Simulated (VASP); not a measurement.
Write the native input for VASP 6.6.1 that does the following.

```
Task                   : electron localisation function
Functional             : PBE
Potentials or basis    : VASP PAW PBE potentials, release 64 (Ni, O)
Cutoff                 : 520 eV
k mesh                 : 11 × 11 × 6
Occupations            : gaussian, width 0.02 eV
Spin                   : collinear spin, ferromagnetic start
Starting moments       : [1.0, 0.0, 0.0] μB
Further INCAR settings : ALGO = Normal; EDIFF = 1e-06
```

The structure of NiO2 lies in POSCAR:

```
NiO2
1.0
    2.7987818650      0.0000000000      0.0000000000
   -1.3993909325      2.4238161948      0.0000000000
    0.0000000000      0.0000000000      4.6182730000
Ni O
1 2
Direct
    0.0000000000      0.0000000000      0.5000000000
    0.3333333333      0.6666666667      0.2939610000
    0.6666666667      0.3333333333      0.7060390000
```

The cell comes from a database or a generator and needn't be the stable form of this composition.

One way to write it, as run:

INCAR

```
PREC = Accurate ; ENCUT = 520
EDIFF = 1E-6 ; ISMEAR = 0
SIGMA = 0.02 ; LREAL = F
LASPH = T ; NELM = 150
ALGO = Normal ; ISIF = 2
LWAVE = F ; LCHARG = T
ISPIN = 2 ; MAGMOM = 1 0 0
LORBIT = 11 ; LMAXMIX = 4
GGA = PE ; LELF = T
```

KPOINTS

```
regular mesh
0
Gamma
  11 11 6
```

Potentials or basis: VASP PAW PBE potentials, release 64 (Ni, O).

Run with:

```console
$ cat potpaw_PBE.64/Ni/POTCAR potpaw_PBE.64/O/POTCAR > POTCAR
$ mpirun -np 1 vasp_std > vasp.out
```

Results of the run:

* Pressure: 3.7 GPa
* Largest force: 0.031 eV/Å
* Band gap on the k mesh: 0.93 eV, indirect (least direct gap 1.19 eV)
* Net moment: 0.00 μB per cell
* Valence electrons inside the program's atomic spheres: Ni 9.51; O 4.92

Caveat: an odd mesh through Γ misses points on the zone boundary, where band edges often lie.

Run time: 33 s on 1 thread of Intel(R) Xeon(R) 6975P-C (Granite Rapids) (shared host), peak memory 0.21 GiB.
